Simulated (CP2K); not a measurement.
**MgSe under changes of volume**

One of the cells (26.170 Å³/atom); the others are scaled copies at fixed shape and fractional positions:

```
Se Mg
1.0
     4.19870    0.00000    0.00000
     2.09935    3.63618    0.00000
     2.09935    1.21206    3.42822
Se Mg
1 1
Direct
  0.75000 0.75000 0.75000
  0.00000 0.00000 0.00000
```

The cell comes from a database or a generator and needn't be the stable form of this composition.

* Program: CP2K 2026.2
* Functional: PBEsol
* Potentials or basis: POTENTIAL_UZH Se GTH-PBE-q6, Mg GTH-PBE-q10; TZVP-MOLOPT-PBE-GTH basis
* Density cutoff: 19048 eV
* k mesh: 8 × 8 × 8
* Occupations: fermi-dirac, width 0.05 eV
* Spin: no spin polarisation

| volume (Å³/atom) | energy over the lowest point (meV/atom) | pressure (GPa) | gap on the mesh (eV) |
| --- | --- | --- | --- |
| 24.600 | 35.82 | 5.1 | 2.59 |
| 25.123 | 21.27 | 3.8 | 2.50 |
| 25.646 | 10.78 | 2.6 | 2.41 |
| 26.170 | 3.96 | 1.6 | 2.33 |
| 26.693 | 0.48 | 0.6 | 2.25 |
| 27.216 | 0.00 | -0.3 | 2.17 |
| 27.740 | ? | ? | ? |

Q: What does the run at 27.740 Å³/atom give?

A: Energy over the lowest point 2.95 meV/atom; pressure -1.1 GPa; gap on the mesh 2.09 eV.

Worked out: A Birch-Murnaghan fit of order 3 (a polynomial in V^(-2/3)) to the other rows has its minimum at 27.04 Å³/atom with B0 = V·E''(V) = 45 GPa and B' = 4.1. It gives 2.25 meV/atom at 27.740 Å³/atom, against the run's 2.95, and -dE/dV = -1.1 GPa, against -1.1. A straight line through the other rows of the gap, of slope -4.14 eV per unit of ln V (its deformation potential), extrapolates to 2.09 eV, against the run's 2.09.

Energies are extrapolated to zero smearing.

Caveats: the potentials were made for another functional, which shifts forces and pressure; the basis of atomic orbitals isn't converged, which shifts pressures, moduli and gaps.

Spin-orbit coupling on Se is left out.

Cost: 7 timed runs behind this (PBEsol single point; inputs of 2 atoms) needed 14 to 21 s of wall time each (median 15 s), on 2 threads of Arm Neoverse V1. Launch command: `OMP_NUM_THREADS=2 cp2k.psmp -i mgse_eos.inp -o mgse_eos.out`. The hosts were shared with other jobs, which can slow a run.
